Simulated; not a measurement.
The system is YC2.

```xyz
3
Lattice="-1.8385 1.8385 3.0941 1.8385 -1.8385 3.0941 1.8385 1.8385 -3.0941" Properties=species:S:1:pos:R:3 pbc="T T T"
Y     0.0000    0.0000    0.0000
C     0.0000    0.0000    3.7432
C     0.0000    0.0000    2.4450
```

Below is the output of the program for this cell. Logs are shortened: lines on timing, memory, paths and dates and some standing lists are left out, and cuts for length are marked.

```text
Warning: output.stress: scf.convergence.dr2_threshold = 1e-7 eV (the SCF's general default) is looser than the 3e-10 eV advised for a printed stress (1e-10 eV for each atom of the cell: 3). What an SCF threshold leaves in a stress goes as its square root, and in the free energy as the threshold itself, and one threshold admits the most on a small cell: of the crystals measured, under no hybrid functional and no lock of the moments, on runs that ended without the residual-converged pass, on stresses that held no estimate of that error, the worst erred by over 100 MPa in a component at 1e-7 eV an atom and by under 5 at 1e-10. Set scf.convergence.dr2_threshold to 3e-10 eV or tighter. The threshold is an SCF's pass mark: one that does not reach it within its budget of iterations ends unconverged, or closes short of it on a stop that the run arms, and scf.convergence.dr2_threshold's page says what that costs each kind of run
Warning: output.stress: scf.exx.energy_threshold = 1e-6 eV is looser than the 3e-8 eV advised for a stress under a hybrid functional (1e-8 eV for each atom of the cell: 3). Every SCF of the exchange loop can meet its threshold on dr2 while the loop round them stops early: no threshold on dr2 bounds what that leaves in the stress. Set scf.exx.energy_threshold to 3e-8 eV or tighter. The threshold is the loop's pass mark: a loop that does not reach it within its budget of cycles ends unconverged, and scf.exx.energy_threshold's page has the law
Warning: RAYON_NUM_THREADS=2 ignored (pool sized by the plan → 2); use --threads N
Engine: dft, x86_64-unknown-linux-gnu
Pseudopotentials: kind: paw
Pseudopotential: Y, paw, valence charge 11, recommended cutoff 420 eV (normal), Y.paw
Pseudopotential: C, paw, valence charge 4, recommended cutoff 420 eV (normal), C.paw
Functional definition: unnamed
  parameter a_1 = 0.25
  parameter omega_1 = 0.2/angstrom
  exchange = pbe_x + (-a_1)*pbe_x_sr(omega_1) + a_1*exact_x_sr(omega_1)
  correlation = pbe_c
Crystal: 3 atoms, lattice volume = 41.836 Å³
Basis set: ecut = 420 eV, 815 PW (Γ), exchange–correlation on 60×60×60 points (8 copies of the dense FFT grid, shifted against one another)
Bands: 14, of which v1, the nominal top of the filled ones, is band 10 counted from 1 (9 counted from 0)
Symmetry: 16 space group operations
Space group: I4/mmm (ITA 139), of the structure as read, at distance tolerance 3.5e-5 Å
k-points: 18 of 125
Non-local potential: Y, projectors of the file, l = 0: 3, l = 1: 2, l = 2: 2, l = 3: 1
Non-local potential: C, projectors of the file, l = 0: 2, l = 1: 2, l = 2: 1
PAW form: soft (Blöchl's): semilocal exchange-correlation on the pseudo side does not see the compensation charge
PAW frozen core: Y, regenerated for the run's functional, and the local potential with it (the file was generated under x = pbe(κ = 0.804, μ = 0.2195149727645171), c = pbe(β = 0.06672455060314922))
PAW frozen core: C, regenerated for the run's functional, and the local potential with it (the file was generated under x = pbe(κ = 0.804, μ = 0.2195149727645171), c = pbe(β = 0.06672455060314922))
PAW one-centre angular grid: Y, 590 points (default); XC on 64 Gauss nodes
[... 47 lines left out ...]
Stability not checked: this state was not tested for a lower state beside it, because the functional holds exact exchange (a hybrid, or Hartree-Fock), whose exchange loop this test does not read (fock_operator; see scf.lower_state_search)
Free energy (F): -4353.729497 eV
Frozen-core exchange: fock
Harris-Foulkes:  -4353.729497 eV  (|F-HF|=2.91e-11)
Internal energy: -4353.719747 eV  (E = F + TS)
E sigma→0 (E₀):  -4353.724622 eV
Entropy (-TS):   -0.009750 eV (-3.250 meV/atom)
Fermi energy:    11.184142 eV
--- Per-component energies (eV) ---
  E_band       = -115.366061
  E_kinetic    = 479.308197
  E_local      = -709.153473  (includes V_loc(G=0)·N_el)
  E_nonlocal   = 103.804571
  E_hartree    = 211.684611
  E_xc         = -216.404427
  E_vxc        = -253.552374  (∫ρ·V_xc dr)
  E_exx        = -44.719777  (= α·E_x^exact, valence–valence)
  E_paw        = -3033.591000  (= ΣΔE_a)
  E_vpaw       = -69.702556  (= ΣTr[D̂ρ^β])
  E_aug_tail   = 0.000017  (compensation charges beyond the density's cutoff)
  E_ewald      = -1144.233354
  E_core_change = -0.415113  (= ΣΔE_core)
  E_smearing   = -0.009750  (= −TS)
  E_closure    = 0.000000  (closes the sum)
  Σ components = -4353.729497   (vs F -4353.729497, Δ=0.00e0)
--- Forces (eV/Å), atoms counted from 1 ---
  atom   1  Y      0.00000000     0.00000000    -0.00000000
  atom   2  C      0.00000000    -0.00000000    -0.56683255
  atom   3  C      0.00000000    -0.00000000     0.56683255
  max |Σ_I F_I| component: 1.11e-16 eV/Å
--- Stress (GPa, compression-positive) ---
       -0.647393       0.000000       0.000000
        0.000000      -0.647393       0.000000
        0.000000      -0.000000      -4.600729
  P = ⅓ Tr σ = -1.9652 GPa (-19.652 kbar)
--- Band table (eV; the first three rows and the last of 18) ---
  k-point 0: bands = ["-35.0646", "-13.6918", "-13.6918", "-13.5116", "-6.8370", "3.9176", "4.9899", "6.9980", "6.9980", "10.5686", "10.5686", "11.8719", "13.9023", "14.4733"]
  k-point 1: bands = ["-35.0456", "-13.8866", "-13.7757", "-13.5483", "-6.3914", "3.9177", "4.4333", "5.6814", "6.5600", "9.3355", "12.8381", "13.7960", "14.6565", "17.3535"]
  k-point 2: bands = ["-35.0152", "-14.0560", "-13.9111", "-13.6092", "-6.3412", "4.0765", "4.4914", "5.8501", "6.3549", "7.9612", "14.5700", "15.6233", "16.6315", "17.1382"]
  k-point 17: bands = ["-35.0321", "-13.9201", "-13.8357", "-13.7447", "-6.2241", "2.4721", "5.1945", "5.8148", "6.9895", "11.6484", "15.3794", "15.9295", "15.9597", "16.0471"]
```

Q: What input gives this log?

A: Single point with HSE06 form with a typed share of exact exchange, no spin polarisation. The files as run (others can give the same):

input.yaml
```yaml
crystal:
  lattice:
    - [-1.83855, 1.83855, 3.0941]
    - [1.83855, -1.83855, 3.0941]
    - [1.83855, 1.83855, -3.0941]
  atoms:
    - { symbol: "Y", position: [0.0, 0.0, 0.0] }
    - { symbol: C, position: [0.6049, 0.6049, 0.0] }
    - { symbol: C, position: [0.3951, 0.3951, 0.0] }
hamiltonian:
  xc: { exchange: pbe, correlation: pbe, exx: { coeff: 0.25, omega: 0.2 } }
  pseudopotentials: { kind: paw }
kpoints:
  mp_grid: { grid: [5, 5, 5] }
scf:
  occupations: { method: fermi_dirac, width: 0.05 }
output:
  forces: true
  stress: true
  eigenvalues: true
  write_density: true
  write_potential: true
  elf: true
  volumetric_format: npy
```

Potentials or basis: built-in PAW.
Launch:
```console
$ dft run input.yaml --threads 2 --pin off --max-ram 5632MiB --backend cpu --events-out ev --progress --plain --runs-dir out
```

Caveat: the k mesh is coarse (spacing up to 0.48 Å⁻¹), so the values aren't converged, least of all with exact exchange; the PAW data sets come from PBE, with cores solved anew for the run's functional, which leaves a small shift of forces and pressure; the thresholds are loose for stress.

Run time: a run of the calculation behind this (3 atoms in its input) took 13 s of wall time on 2 threads of Intel Xeon 6975P-C (Granite Rapids), with a peak memory of 0.96 GiB. The host was shared, and the program was a development build.
